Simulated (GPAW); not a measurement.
Crystal: Pt.

```xyz
2
Lattice="2.7607 0.0000 0.0000 -1.3803 2.3908 0.0000 0.0000 0.0000 4.7921" Properties=species:S:1:pos:R:3 pbc="T T T"
Pt    0.0000    1.5939    1.1980
Pt    1.3803    0.7969    3.5941
```

This isn't the form of Pt at room conditions, which is fcc.

```yaml
Program: GPAW 26.7.0
Task: relaxation of cell and atoms
Functional: PBEsol
Potentials_or_basis: PAW data sets generated in the run's folder for this functional
Cutoff: 600 eV
Basis: pw
k_mesh: 8 × 8 × 4
Occupations: fermi-dirac, width 0.05 eV
Spin: no spin polarisation
```

At the start: pressure -10.6 GPa; volume 15.81 Å³/atom.

**Question.** How do energy, volume and symmetry change on relaxing?

**Answer.** Over 5 steps the energy falls by 26.6 meV/atom and the volume is 15.12 Å³/atom (-4.4 %); space group P6_3/mmc (No. 194, to 0.05 Å).

Step by step:
```csv
step,energy change (eV),largest force (eV/Å),pressure (GPa),volume (Å³)
1,0.0000,0.0000,-10.55,31.63
2,-0.0362,0.0000,-5.40,30.93
3,-0.0499,0.0000,0.72,30.21
4,-0.0509,0.0000,0.45,30.23
5,-0.0533,0.0000,0.03,30.25
```

Final structure:
```
CELL_PARAMETERS angstrom
2.74090 0.00000 0.00000
-1.37045 2.37369 0.00000
0.00000 0.00000 4.64881
ATOMIC_POSITIONS crystal
Pt 0.33333 0.66667 0.25000
Pt 0.66667 0.33333 0.75000
```

Caveat: the real-space grid changes only in steps as the cell moves.

Time and hardware: the PBEsol cell relaxation behind this (2 atoms in its input) took 35 s on one thread of AMD EPYC 9R45 (Zen 5). The host was shared with other jobs.
